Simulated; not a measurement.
# RhH under pressure: fit and missing row

RhH, Fm-3m, a = 4.039 Å. The structure is a Materials Project entry; whether it is the stable form wasn't checked. The program: PBE, PAW, 420 eV, Γ-centred 18×18×18 mesh on 2 atoms, Gaussian smearing 0.10 eV; no spin polarisation. Cell and atoms are relaxed at each pressure, and no other structure is tried, so the rows at high pressure may lie past a change of phase.

| V (Å³/atom) | P (GPa) |
| --- | --- |
| ? | 89.99 |
| 7.081 | 49.98 |
| 7.544 | 25.00 |
| 7.863 | 12.00 |
| 8.101 | 4.05 |
| 8.204 | 0.99 |
| 8.239 | 0.00 |
| 8.276 | -1.01 |

Task: Take V0 = 8.239 Å³/atom, fit the third-order Birch–Murnaghan form to the other rows, and predict the missing volume.

Result: With the Eulerian strain f = ½[(V0/V)^(2/3) − 1] and y = P/[3f(1 + 2f)^(5/2)], the form is the line y = B0 + 1.5 B0 (B0′ − 4) f. Rows (f, y): 0.05312, 243.7; 0.03026, 237.8; 0.01582, 233.9; 0.00566, 231.9; 0.00142, 230.8; -0.00149, 227.6. Means f = 0.01746, y = 234.28; Σ(Δf)² = 0.002194, ΣΔfΔy = 0.5921; the slope is their ratio. y = 229.6 + 269.9 f GPa, so B0 = 229.6 GPa and B0′ = 4 + 2 × (269.9)/(3 × 229.6) = 4.78. P = 89.99 GPa is met at f = 0.08166 (y = 251.64), so V = V0 (1 + 2f)^(−3/2) = 6.566 Å³/atom. The run gave 6.561 Å³/atom, so the fit is 0.005 Å³/atom too high, 0.29 % of the span of the series, against an rms of 0.0004 Å³/atom on the fitted rows. The row lies outside the fitted range. A fourth-order term fitted to the same rows gives P = 89.52 GPa at this row's volume (the line 90.49, the run 89.99), no gain. Also, this row ran on the mesh 20×20×20, its neighbour on 18×18×18, which can shift it a little.

The mesh isn't the same in all rows (18×18×18, 20×20×20).

RhH is a stiff metal that hardens steadily on compression: B0 is 229.6 GPa, and B0′ of 4.78 lies above the value of 4 at which the third-order term vanishes. The stiffness comes mainly from the rhodium sublattice, whose partly filled 4d band gives strong cohesion. Hydrogen in the octahedral holes adds Rh–H bonding but also expands the metal lattice. As the volume shrinks, Pauli repulsion between overlapping shells grows faster than the bonding gains, so the resistance rises.

The extrapolation is good enough for a volume estimate, but it doesn't fix the higher-order curvature. The third- and fourth-order forms miss the computed pressure by similar amounts on opposite sides. Near zero strain, y is a ratio of two small quantities, so rounding in V or V0 probably accounts for much of the scatter there, and an unweighted fit passes it on to the curvature. Zero-point motion of the light hydrogen, absent from this static curve, would probably enlarge the equilibrium volume slightly.

Time and hardware: 8 of the runs behind this (inputs of 2 atoms) took 6.8 to 17 s of wall time each (median 13 s), on one thread of Arm Neoverse V1 (where recorded). For example: PBE cell relaxation, 17 s. Launch command of the longest: `dft run input.yaml --threads 1 --pin off --max-ram 1331MiB --backend cpu --events-out ev --progress --plain --runs-dir out`. Some hosts were shared, and the program was a development build.
